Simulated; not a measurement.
# NbB2 (P6/mmm): how the settings move a single-point run

How sensitive is a single-point run of NbB2 (P6/mmm) to its settings? A reference run comes first, then five runs with altered input.

Program: an electronic-structure code. Level of theory: reference: DFT r2SCAN, scalar-relativistic, plane waves, PAW. These are calculated values, not measurements.

2 further runs of the same task are left out: 1 for a known fault of the program, 1 that didn't finish.

## (1) The starting structure

It takes space group P6/mmm (No. 191, hexagonal). Conventional cell: a = 3.101 Å, b = 3.101 Å, c = 3.325 Å, α = 90.00°, β = 90.00°, γ = 120.00°. Nb (site symmetry 6/mmm) is surrounded by 12 B at 2.44 Å. Around B (site symmetry -6m2) lie 3 B at 1.79 Å and 6 Nb at 2.44 Å.

Structure file:

```cif
data_structure
_symmetry_space_group_name_H-M 'P6/mmm'
_symmetry_Int_Tables_number 191
_cell_length_a 3.1012
_cell_length_b 3.1012
_cell_length_c 3.3251
_cell_angle_alpha 90.000
_cell_angle_beta 90.000
_cell_angle_gamma 120.000
_cell_volume 27.69
loop_
_atom_site_label
_atom_site_type_symbol
_atom_site_symmetry_multiplicity
_atom_site_Wyckoff_symbol
_atom_site_fract_x
_atom_site_fract_y
_atom_site_fract_z
_atom_site_occupancy
Nb1 Nb 1 a 0.00000 0.00000 0.00000 1
B1 B 2 d 0.33333 0.66667 0.50000 1
```

## (2) Reference

input.yaml

```yaml
crystal:
  lattice:
    - [3.1012299762, 0.0, 0.0]
    - [-1.5506149881, 2.6857439424, 0.0]
    - [0.0, 0.0, 3.3250663333]
  atoms:
    - { symbol: Nb, position: [0.0, 0.0, 0.0] }
    - { symbol: B, position: [0.3333333333, 0.6666666667, 0.5] }
    - { symbol: B, position: [0.6666666667, 0.3333333333, 0.5] }
basis:
  ecutwfc: 500
  ecutrho_ratio: 4
kpoints:
  mp_grid: { grid: [12, 12, 10] }
  band_path:
    path:
      - [[0.0, 0.0, 0.0], [0.5, 0.0, 0.0], [0.33333333, 0.33333333, 0.0], [0.0, 0.0, 0.0], [0.0, 0.0, 0.5], [0.5, 0.0, 0.5], [0.33333333, 0.33333333, 0.5], [0.0, 0.0, 0.5]]
      - [[0.5, 0.0, 0.5], [0.5, 0.0, 0.0]]
      - [[0.33333333, 0.33333333, 0.5], [0.33333333, 0.33333333, 0.0]]
    npoints: 14
hamiltonian:
  xc: r2scan
scf:
  occupations: { method: gaussian, width: 0.05 }
  n_extra_bands: 12
output:
  forces: true
  stress: true
  eigenvalues: true
  populations: true
  dos: { projected: true, de: 0.02, nscf_kmesh: { grid: [18, 18, 15] } }
  bader: true
  write_density: true
  write_potential: true
  elf: true
  volumetric_format: npy
```

Started as:

```console
dft run input.yaml --threads 4 --pin off --max-ram 7168MiB --backend cpu --events-out ev --progress --plain --runs-dir out
```

Excerpt of the output:

```text
[...]
Basis set: ecut = 500 eV, 721 PW (Γ), exchange–correlation on 96×96×100 points (64 copies of the dense FFT grid, shifted against one another)
[...]
k-points: 114 of 1440
[...]
SCF iter   1: F=—  HF=-4878.964980 eV  |F-HF|=—  |Δ(HF+E_count)|=         —  Δρ=7.35e-3  dr2=7.66e-3  dr2_τ=2.71e-1  ethr=1.77e-3  ⟨swp⟩=5.7  Hψ=13041  notcnv=0  defer=73
preconditioner: auto → none  [metal: Δε(μ)=0.016 eV  Ē_g=16.796 eV  σ=0.050 eV  W_gap=0.17  n_scr=8 (ndim 8)  ℏωp=23.4 eV  f_vac=0.000  D(μ)=1.78/eV (n_scr^D=20)  sad-step TF]
SCF iter   2: F=—  HF=-4879.004037 eV  |F-HF|=—  |Δ(HF+E_count)|=   3.91e-2  Δρ=4.92e-3  dr2=3.08e-3  dr2_τ=1.65e-4  ethr=4.03e-5  ⟨swp⟩=2.0  Hψ=4876  notcnv=0  defer=596
[...]
SCF iter   6: F=—  HF=-4879.003877 eV  |F-HF|=—  |Δ(HF+E_count)|=   1.61e-6  Δρ=3.54e-5  dr2=1.67e-7  dr2_τ=2.50e-8  ethr=1.87e-8  ⟨swp⟩=2.5  Hψ=2672  notcnv=0  defer=596
SCF iter   7: F=-4879.003877 eV  HF=-4879.003877 eV  |F-HF|=6.66e-9  |Δ(HF+E_count)|=   7.20e-8  Δρ=5.67e-6  dr2=4.18e-9  dr2_τ=1.22e-9  ethr=5.26e-10  ⟨swp⟩=11.5  Hψ=14769  notcnv=0
[...]
SCF converged after 7 iterations
Free energy (F): -4879.003877 eV
[...]
E sigma→0 (E₀):  -4879.002727 eV
[...]
Fermi energy:    18.610895 eV
[...]
  P = ⅓ Tr σ = -0.0073 GPa (-0.073 kbar)
[...]
```

Wall time 9.2 s (4 threads of Arm Neoverse V2, shared host); peak memory 0.43 GiB.

## (3) Variant: xc_grid 1

input.yaml

```yaml
crystal:
  lattice:
    - [3.101229976219, 0.0, 0.0]
    - [-1.55061498811, 2.685743942384, 0.0]
    - [0.0, 0.0, 3.3250663333]
  atoms:
    - { symbol: Nb, position: [0.0, 0.0, 0.0] }
    - { symbol: B, position: [0.3333333333333, 0.6666666666667, 0.5] }
    - { symbol: B, position: [0.6666666666667, 0.3333333333333, 0.5] }
basis:
  ecutwfc: 500
  ecutrho_ratio: 4
  xc_grid: 1
kpoints:
  mp_grid: { grid: [12, 12, 10] }
hamiltonian:
  xc: r2scan
scf:
  occupations: { method: gaussian, width: 0.05 }
output:
  forces: true
  stress: true
```

Started as:

```console
dft run input.yaml --threads 4 --pin off --max-ram 7168MiB --backend cpu --events-out ev --progress --plain --runs-dir out
```

The log of the run:

```text
Warning: RAYON_NUM_THREADS=4 ignored (pool sized by the plan → 4); use --threads N
Engine: dft, aarch64-unknown-linux-gnu
Pseudopotentials: kind: paw
Pseudopotential: Nb, paw, valence charge 13, recommended cutoff 500 eV (meta_gga), Nb.paw
Pseudopotential: B, paw, valence charge 3, recommended cutoff 500 eV (meta_gga), B.paw
Functional definition: r2SCAN
  parameter k0 = 0.174
  parameter k1 = 0.065
  parameter a1 = 4.9479
  exchange = r2scan_x(k0 = k0, k1 = k1, a1 = a1)
  correlation = r2scan_c
Crystal: 3 atoms, lattice volume = 27.695 Å³
Basis set: ecut = 500 eV, 721 PW (Γ)
Bands: 14, of which v1, the nominal top of the filled ones, is band 10 counted from 1 (9 counted from 0)
Symmetry: 24 space group operations
Space group: P6/mmm (ITA 191), of the structure as read, at distance tolerance 3.0e-5 Å
k-points: 114 of 1440
Non-local potential: Nb, projectors of the file, l = 0: 3, l = 1: 2, l = 2: 2, l = 3: 1
Non-local potential: B, projectors of the file, l = 0: 2, l = 1: 2, l = 2: 1
PAW form: soft (Blöchl's): semilocal exchange-correlation on the pseudo side does not see the compensation charge
PAW frozen core: Nb, regenerated for the run's functional (the file was generated under x = pbe(κ = 0.804, μ = 0.2195149727645171), c = pbe(β = 0.06672455060314922))
PAW frozen core: B, regenerated for the run's functional (the file was generated under x = pbe(κ = 0.804, μ = 0.2195149727645171), c = pbe(β = 0.06672455060314922))
PAW one-centre angular grid: Nb, 590 points (default); XC on 160 Gauss nodes
PAW one-centre angular grid: B, 302 points (default); XC on 160 Gauss nodes
Initial density: superposition of atomic densities (neutral atoms: chi_scale 0, normalization atom), corrected by the library's trained network
Initial wavefunctions: pseudopotential atomic-orbital guess
Functional: x = r2scan, c = r2scan; τ floored in thin density (d = 2e-4 eV/Å³)
SCF iter   1: F=—  HF=-4878.964008 eV  |F-HF|=—  |Δ(HF+E_count)|=         —  Δρ=7.39e-3  dr2=7.85e-3  dr2_τ=2.71e-1  ethr=1.77e-3  ⟨swp⟩=5.9  Hψ=9162  notcnv=0
preconditioner: auto → none  [metal: Δε(μ)=0.016 eV  Ē_g=9.924 eV  σ=0.050 eV  W_gap=0.17  n_scr=8 (ndim 8)  ℏωp=23.4 eV  f_vac=0.000  D(μ)=1.78/eV (n_scr^D=20)  sad-step TF]
SCF iter   2: F=—  HF=-4879.004210 eV  |F-HF|=—  |Δ(HF+E_count)|=   4.02e-2  Δρ=4.92e-3  dr2=3.07e-3  dr2_τ=1.82e-4  ethr=4.13e-5  ⟨swp⟩=2.0  Hψ=3648  notcnv=0  defer=62
SCF iter   3: F=—  HF=-4879.004906 eV  |F-HF|=—  |Δ(HF+E_count)|=   6.97e-4  Δρ=2.30e-3  dr2=2.97e-3  dr2_τ=2.10e-4  ethr=1.62e-5  ⟨swp⟩=2.0  Hψ=2332  notcnv=0  defer=62
SCF iter   4: F=—  HF=-4879.004143 eV  |F-HF|=—  |Δ(HF+E_count)|=   7.63e-4  Δρ=5.13e-4  dr2=4.54e-5  dr2_τ=9.98e-6  ethr=1.56e-5  ⟨swp⟩=2.4  Hψ=2213  notcnv=0  defer=62
SCF iter   5: F=—  HF=-4879.004143 eV  |F-HF|=—  |Δ(HF+E_count)|=   3.30e-7  Δρ=1.55e-4  dr2=4.07e-6  dr2_τ=6.18e-7  ethr=2.39e-7  ⟨swp⟩=2.1  Hψ=2290  notcnv=0  defer=62
SCF iter   6: F=—  HF=-4879.004146 eV  |F-HF|=—  |Δ(HF+E_count)|=   3.01e-6  Δρ=4.35e-5  dr2=2.54e-7  dr2_τ=3.55e-8  ethr=2.14e-8  ⟨swp⟩=2.2  Hψ=2197  notcnv=0  defer=62
SCF iter   7: F=-4879.004146 eV  HF=-4879.004146 eV  |F-HF|=4.38e-8  |Δ(HF+E_count)|=   5.55e-7  Δρ=7.09e-6  dr2=6.14e-9  dr2_τ=1.80e-9  ethr=5.26e-10  ⟨swp⟩=4.1  Hψ=5130  notcnv=0
SCF 1 converged in 7 iterations: F = -4879.004146 eV  dr2 = 6.14e-9
SCF converged after 7 iterations
Free energy (F): -4879.004146 eV
Harris-Foulkes:  -4879.004146 eV  (|F-HF|=4.38e-8)
Internal energy: -4879.001848 eV  (E = F + TS)
E sigma→0 (E₀):  -4879.002997 eV
Entropy (-TS):   -0.002298 eV (-0.766 meV/atom)
Fermi energy:    18.611482 eV
--- Per-component energies (eV) ---
  E_band       = -32.768738
  E_kinetic    = 496.079591
  E_local      = -705.014661  (includes V_loc(G=0)·N_el)
  E_nonlocal   = 139.623969
  E_hartree    = 226.944395
  E_xc         = -235.076092
  E_vxc        = -322.856282  (∫ρ·V_xc dr)
  E_paw        = -3250.014718  (= ΣΔE_a)
  E_vpaw       = -113.251700  (= ΣTr[D̂ρ^β])
  E_aug_tail   = 0.000002  (compensation charges beyond the density's cutoff)
  E_vtau       = 18.760641  (kinetic-family band-sum trace: ∫τ·v_τ [+ j·A + Jᵃ·Aᵃ] dr)
  E_ewald      = -1551.315018
  E_core_change = -0.229315  (= ΣΔE_core)
  E_smearing   = -0.002298  (= −TS)
  E_closure    = -0.000000  (closes the sum)
  Σ components = -4879.004146   (vs F -4879.004146, Δ=0.00e0)
--- Forces (eV/Å), atoms counted from 1 ---
  atom   1  Nb     0.00000000    -0.00000000     0.00000000
  atom   2  B      0.00000000    -0.00000000     0.00000000
  atom   3  B     -0.00000000     0.00000000     0.00000000
  max |Σ_I F_I| component: 3.70e-17 eV/Å
--- Stress (GPa, compression-positive) ---
       -0.089771       0.000000       0.000000
        0.000000      -0.089771      -0.000000
        0.000000      -0.000000       0.042585
  P = ⅓ Tr σ = -0.0457 GPa (-0.457 kbar)
```

It took 1.5 s on 4 threads of Arm Neoverse V2, shared host; peak memory 0.34 GiB.

Changing the numerical grids hardly moves the energy: -0.1 meV/atom.

## (4) Changed: mp_grid.grid [8, 8, 7]

input.yaml

```yaml
crystal:
  lattice:
    - [3.101229976219, 0.0, 0.0]
    - [-1.55061498811, 2.685743942384, 0.0]
    - [0.0, 0.0, 3.3250663333]
  atoms:
    - { symbol: Nb, position: [0.0, 0.0, 0.0] }
    - { symbol: B, position: [0.3333333333333, 0.6666666666667, 0.5] }
    - { symbol: B, position: [0.6666666666667, 0.3333333333333, 0.5] }
basis:
  ecutwfc: 500
  ecutrho_ratio: 4
kpoints:
  mp_grid: { grid: [8, 8, 7] }
hamiltonian:
  xc: r2scan
scf:
  occupations: { method: gaussian, width: 0.05 }
output:
  forces: true
  stress: true
  write_density: true
  write_potential: true
  elf: true
  volumetric_format: npy
```

Started as:

```console
dft run input.yaml --threads 4 --pin off --max-ram 7168MiB --backend cpu --events-out ev --progress --plain --runs-dir out
```

The log of the run:

```text
Warning: RAYON_NUM_THREADS=4 ignored (pool sized by the plan → 4); use --threads N
[... 10 set-up lines as earlier in the session ...]
Crystal: 3 atoms, lattice volume = 27.695 Å³
Basis set: ecut = 500 eV, 721 PW (Γ), exchange–correlation on 96×96×100 points (64 copies of the dense FFT grid, shifted against one another)
Bands: 14, of which v1, the nominal top of the filled ones, is band 10 counted from 1 (9 counted from 0)
[... 2 set-up lines as earlier in the session ...]
k-points: 40 of 448
[... 10 set-up lines as earlier in the session ...]
SCF iter   1: F=—  HF=-4878.959906 eV  |F-HF|=—  |Δ(HF+E_count)|=         —  Δρ=7.60e-3  dr2=8.37e-3  dr2_τ=2.71e-1  ethr=1.77e-3  ⟨swp⟩=5.9  Hψ=3216  notcnv=0
preconditioner: auto → none  [insulator: Δε(μ)=0.179 eV  Ē_g=9.935 eV  σ=0.050 eV  W_gap=0.58  n_scr=8 (ndim 8)  ℏωp=23.4 eV  f_vac=0.000  D(μ)=2.17/eV (n_scr^D=20)  ε∞_Penn≈6.5]
SCF iter   2: F=—  HF=-4878.999037 eV  |F-HF|=—  |Δ(HF+E_count)|=   3.91e-2  Δρ=4.43e-3  dr2=3.60e-3  dr2_τ=5.50e-4  ethr=4.40e-5  ⟨swp⟩=2.1  Hψ=1367  notcnv=0  defer=20
SCF iter   3: F=—  HF=-4878.999018 eV  |F-HF|=—  |Δ(HF+E_count)|=   1.88e-5  Δρ=2.43e-3  dr2=1.74e-3  dr2_τ=1.56e-4  ethr=1.89e-5  ⟨swp⟩=2.0  Hψ=763  notcnv=0  defer=20
SCF iter   4: F=—  HF=-4878.998834 eV  |F-HF|=—  |Δ(HF+E_count)|=   1.84e-4  Δρ=4.35e-4  dr2=3.52e-5  dr2_τ=3.84e-6  ethr=9.18e-6  ⟨swp⟩=2.9  Hψ=873  notcnv=0  defer=20
SCF iter   5: F=—  HF=-4878.998836 eV  |F-HF|=—  |Δ(HF+E_count)|=   1.72e-6  Δρ=2.04e-4  dr2=4.19e-6  dr2_τ=4.69e-7  ethr=1.85e-7  ⟨swp⟩=2.1  Hψ=786  notcnv=0  defer=20
SCF iter   6: F=-4878.998840 eV  HF=-4878.998840 eV  |F-HF|=5.13e-8  |Δ(HF+E_count)|=   4.06e-6  Δρ=1.95e-5  dr2=4.40e-8  dr2_τ=7.83e-9  ethr=5.26e-10  ⟨swp⟩=8.7  Hψ=3774  notcnv=0
SCF 1 converged in 6 iterations: F = -4878.998840 eV  dr2 = 4.40e-8
SCF converged after 6 iterations
Free energy (F): -4878.998840 eV
Harris-Foulkes:  -4878.998840 eV  (|F-HF|=5.13e-8)
Internal energy: -4878.996146 eV  (E = F + TS)
E sigma→0 (E₀):  -4878.997493 eV
Entropy (-TS):   -0.002694 eV (-0.898 meV/atom)
Fermi energy:    18.591817 eV
--- Per-component energies (eV) ---
  E_band       = -32.822915
  E_kinetic    = 496.077363
  E_local      = -704.950005  (includes V_loc(G=0)·N_el)
  E_nonlocal   = 139.617658
  E_hartree    = 226.884974
  E_xc         = -235.071379
  E_vxc        = -322.856033  (∫ρ·V_xc dr)
  E_paw        = -3250.010426  (= ΣΔE_a)
  E_vpaw       = -113.243666  (= ΣTr[D̂ρ^β])
  E_aug_tail   = 0.000002  (compensation charges beyond the density's cutoff)
  E_vtau       = 18.760308  (kinetic-family band-sum trace: ∫τ·v_τ [+ j·A + Jᵃ·Aᵃ] dr)
  E_ewald      = -1551.315018
  E_core_change = -0.229315  (= ΣΔE_core)
  E_smearing   = -0.002694  (= −TS)
  E_closure    = 0.000000  (closes the sum)
  Σ components = -4878.998840   (vs F -4878.998840, Δ=0.00e0)
--- Forces (eV/Å), atoms counted from 1 ---
  atom   1  Nb     0.00000000    -0.00000000     0.00000000
  atom   2  B      0.00000000    -0.00000000     0.00000000
  atom   3  B     -0.00000000     0.00000000     0.00000000
  max |Σ_I F_I| component: 3.70e-17 eV/Å
--- Stress (GPa, compression-positive) ---
       -0.823973       0.000000       0.000000
        0.000000      -0.823973       0.000000
        0.000000       0.000000       1.765270
  P = ⅓ Tr σ = 0.0391 GPa (0.391 kbar)
--- Band table (eV; the first three rows and the last of 40) ---
  k-point 0: bands = ["-39.1268", "-14.5907", "-14.1249", "-14.1249", "3.3122", "14.0482", "14.0482", "14.1200", "15.1230", "19.8881", "19.8881", "21.8608", "21.8608", "22.9840"]
  k-point 1: bands = ["-39.1223", "-14.6637", "-14.1191", "-14.1191", "3.6450", "12.8617", "14.2874", "14.2874", "16.2309", "18.8394", "18.8394", "21.1424", "21.1424", "23.0003"]
  k-point 2: bands = ["-39.1121", "-14.8241", "-14.1062", "-14.1062", "4.5189", "11.1187", "14.9922", "14.9922", "17.5425", "17.5425", "17.7424", "19.5420", "19.5420", "23.0395"]
  k-point 39: bands = ["-38.9982", "-14.7362", "-14.7143", "-14.5091", "7.2116", "8.4026", "11.8661", "13.6391", "14.1872", "20.7883", "22.5518", "22.8100", "23.9148", "24.2922"]
```

Run time: 1 s. Hardware: 4 threads of Arm Neoverse V2, shared host; peak memory 0.36 GiB.

Changing the k-point mesh moves the energy by +1.7 meV/atom. The energy is not variational in the mesh, so the sign tells nothing.

## (5) Changing settings: symmetry.detect false, ecutwfc 22.0 Ry, xc_grid 1

input.yaml

```yaml
crystal:
  lattice:
    - [3.101229976219, 0.0, 0.0]
    - [-1.55061498811, 2.685743942384, 0.0]
    - [0.0, 0.0, 3.3250663333]
  atoms:
    - { symbol: Nb, position: [0.0, 0.0, 0.0] }
    - { symbol: B, position: [0.3333333333333, 0.6666666666667, 0.5] }
    - { symbol: B, position: [0.6666666666667, 0.3333333333333, 0.5] }
  symmetry: { detect: false }
basis:
  ecutwfc: "22.0 Ry"
  ecutrho_ratio: 4
  xc_grid: 1
kpoints:
  mp_grid: { grid: [12, 12, 10] }
hamiltonian:
  xc: r2scan
scf:
  occupations: { method: gaussian, width: 0.05 }
output:
  forces: true
  stress: true
  write_density: true
  write_potential: true
  elf: true
  volumetric_format: npy
```

Started as:

```console
dft run input.yaml --threads 4 --pin off --max-ram 7168MiB --backend cpu --events-out ev --progress --plain --runs-dir out
```

The log of the run:

```text
Warning: basis.ecutwfc = 299.325248705868 eV is below the records' recommended 500 eV, and the density's cutoff is lower with it unless basis.ecutrho_ratio is high enough to keep the records' density cutoff: compare with a run at a higher cutoff
Warning: basis.ecutrho_ratio = 4 (ecutrho = 1197.300994823472 eV) is below the records' recommended 2000 eV
Warning: RAYON_NUM_THREADS=4 ignored (pool sized by the plan → 4); use --threads N
[... 10 set-up lines as earlier in the session ...]
Crystal: 3 atoms, lattice volume = 27.695 Å³
Basis set: ecut = 299.325248705868 eV, 327 PW (Γ)
Bands: 14, of which v1, the nominal top of the filled ones, is band 10 counted from 1 (9 counted from 0)
Symmetry: 1 space group operations
k-points: 724 of 1440 (time reversal used)
[... 10 set-up lines as earlier in the session ...]
SCF iter   1: F=—  HF=-4878.822511 eV  |F-HF|=—  |Δ(HF+E_count)|=         —  Δρ=8.82e-3  dr2=9.69e-3  dr2_τ=2.59e-1  ethr=1.77e-3  ⟨swp⟩=5.6  Hψ=54973  notcnv=0
preconditioner: auto → none  [metal: Δε(μ)=0.014 eV  Ē_g=9.924 eV  σ=0.050 eV  W_gap=0.15  n_scr=8 (ndim 8)  ℏωp=23.4 eV  f_vac=0.000  D(μ)=1.80/eV (n_scr^D=20)  sad-step TF]
SCF iter   2: F=—  HF=-4878.867607 eV  |F-HF|=—  |Δ(HF+E_count)|=   4.51e-2  Δρ=5.57e-3  dr2=3.84e-3  dr2_τ=2.04e-4  ethr=5.10e-5  ⟨swp⟩=2.0  Hψ=22898  notcnv=0  defer=359
SCF iter   3: F=—  HF=-4878.868890 eV  |F-HF|=—  |Δ(HF+E_count)|=   1.28e-3  Δρ=2.73e-3  dr2=4.12e-3  dr2_τ=3.13e-4  ethr=2.02e-5  ⟨swp⟩=2.0  Hψ=15247  notcnv=0  defer=359
SCF iter   4: F=—  HF=-4878.867833 eV  |F-HF|=—  |Δ(HF+E_count)|=   1.06e-3  Δρ=5.01e-4  dr2=4.53e-5  dr2_τ=1.42e-5  ethr=2.02e-5  ⟨swp⟩=2.3  Hψ=13913  notcnv=0  defer=359
SCF iter   5: F=—  HF=-4878.867837 eV  |F-HF|=—  |Δ(HF+E_count)|=   3.98e-6  Δρ=1.84e-4  dr2=4.43e-6  dr2_τ=7.25e-7  ethr=2.38e-7  ⟨swp⟩=2.0  Hψ=14337  notcnv=0  defer=359
SCF iter   6: F=—  HF=-4878.867841 eV  |F-HF|=—  |Δ(HF+E_count)|=   3.63e-6  Δρ=3.77e-5  dr2=2.17e-7  dr2_τ=6.04e-8  ethr=2.33e-8  ⟨swp⟩=2.1  Hψ=14085  notcnv=0  defer=359
SCF iter   7: F=-4878.867841 eV  HF=-4878.867841 eV  |F-HF|=3.28e-9  |Δ(HF+E_count)|=   5.88e-8  Δρ=6.15e-6  dr2=6.75e-9  dr2_τ=2.59e-9  ethr=5.26e-10  ⟨swp⟩=9.5  Hψ=57211  notcnv=0
SCF 1 converged in 7 iterations: F = -4878.867841 eV  dr2 = 6.75e-9
SCF converged after 7 iterations
Free energy (F): -4878.867841 eV
Harris-Foulkes:  -4878.867841 eV  (|F-HF|=3.28e-9)
Internal energy: -4878.865532 eV  (E = F + TS)
E sigma→0 (E₀):  -4878.866686 eV
Entropy (-TS):   -0.002309 eV (-0.770 meV/atom)
Fermi energy:    18.615873 eV
--- Per-component energies (eV) ---
  E_band       = -32.770043
  E_kinetic    = 496.227739
  E_local      = -704.657114  (includes V_loc(G=0)·N_el)
  E_nonlocal   = 139.227901
  E_hartree    = 226.840505
  E_xc         = -235.135096
  E_vxc        = -322.991586  (∫ρ·V_xc dr)
  E_paw        = -3249.825142  (= ΣΔE_a)
  E_vpaw       = -113.047481  (= ΣTr[D̂ρ^β])
  E_aug_tail   = 0.000009  (compensation charges beyond the density's cutoff)
  E_vtau       = 18.787668  (kinetic-family band-sum trace: ∫τ·v_τ [+ j·A + Jᵃ·Aᵃ] dr)
  E_ewald      = -1551.315018
  E_core_change = -0.229315  (= ΣΔE_core)
  E_smearing   = -0.002309  (= −TS)
  E_closure    = 0.000000  (closes the sum)
  Σ components = -4878.867841   (vs F -4878.867841, Δ=0.00e0)
--- Forces (eV/Å), atoms counted from 1 ---
  atom   1  Nb    -0.00000001     0.00000000     0.00000007
  atom   2  B      0.00005662    -0.00003280     0.00000038
  atom   3  B     -0.00005661     0.00003282     0.00000034
  max |Σ_I F_I| component: 7.89e-7 eV/Å
--- Stress (GPa, compression-positive) ---
        0.252103      -0.000258      -0.000016
       -0.000258       0.251806      -0.000029
       -0.000016      -0.000029       0.473923
  P = ⅓ Tr σ = 0.3259 GPa (3.259 kbar)
--- Band table (eV; the first three rows and the last of 724) ---
  k-point 0: bands = ["-39.1240", "-14.5936", "-14.1256", "-14.1256", "3.3105", "14.0574", "14.0576", "14.1292", "15.1280", "19.8891", "19.8891", "21.8809", "21.8812", "22.9842"]
  k-point 1: bands = ["-39.1221", "-14.6320", "-14.1228", "-14.1227", "3.4765", "13.3619", "14.1744", "14.1746", "15.8140", "19.2729", "19.2729", "21.5101", "21.5104", "22.9906"]
  k-point 2: bands = ["-39.1166", "-14.7286", "-14.1159", "-14.1159", "3.9433", "12.1772", "14.5238", "14.5240", "16.8335", "18.2648", "18.2648", "20.5723", "20.5725", "23.0159"]
  k-point 723: bands = ["-39.0043", "-14.8494", "-14.7755", "-14.2638", "6.4366", "9.7938", "12.0042", "12.4518", "14.8521", "20.8194", "21.6313", "22.1859", "23.7736", "23.8386"]
```

Run time: 9.1 s. Hardware: 4 threads of Arm Neoverse V2, shared host; peak memory 0.49 GiB.

Changing the use of symmetry, cutoff and numerical grids moves the energy by +45.3 meV/atom, and the pressure goes from 0.0 to 0.3 GPa. The log warns that the cutoff is under what these potentials recommend, so the shift holds truncation error. These settings are too coarse to quote as the system's properties.

(Part 1 of 2 ends here.)
